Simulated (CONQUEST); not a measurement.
Crystal: TePb.

```
Pb Te
1.0
     4.56932    0.00000    0.00000
     0.00000    4.56932    0.00000
     0.00000    0.00000    6.46200
Pb Te
2 2
Cartesian
  0.0000 0.0000 0.0000
  2.2847 2.2847 3.2310
  0.0000 0.0000 3.2310
  2.2847 2.2847 0.0000
```

```yaml
Program: CONQUEST 1.3
Task: single point
Functional: PBE
Potentials_or_basis: PseudoDojo NC PBE, DZP, grid cutoff 120 Ha
k_mesh: 6 × 6 × 4
Occupations: fermi-dirac, width 0.05 eV
Spin: no spin polarisation
```

On this cell: pressure 2.4 GPa; largest force zero by symmetry; band gap on the k mesh 0.81 eV.

The same run follows on a disturbed copy (atoms moved at random, drawn with an rms of 0.05 Å):

```
Pb Te
1.0
     4.56932    0.00000    0.00000
     0.00000    4.56932    0.00000
     0.00000    0.00000    6.46200
Pb Te
2 2
Direct
  0.49534 0.49206 0.50003
  0.99535 0.99206 0.00003
  0.49771 0.49911 0.00722
  0.99771 0.99911 0.50722
```

What does the disturbed cell give?

The energy moves by +0.8 meV/atom; pressure 2.5 GPa; largest force 0.052 eV/Å; band gap on the k mesh 0.81 eV.

Forces on the atoms (eV/Å):
```
Pb   0.007  0.026  0.039
Pb   0.007  0.026  0.039
Te  -0.010 -0.026 -0.044
Te  -0.010 -0.026 -0.044
```

Caveats: spin-orbit coupling is left out, which as a rule narrows the gap of such compounds by several tenths of an eV; the basis of atomic orbitals isn't converged, which shifts pressures, moduli and gaps; the run breaks the cell's symmetry a little (some runs).

A k mesh can miss the band edges.

Of two timed runs behind this (PBE single point), the shorter needed 42 s of wall time and the longer 43 s, on one thread of Intel Xeon Platinum 8488C (Sapphire Rapids). Launch command: `Conquest`. The hosts were shared with other jobs.
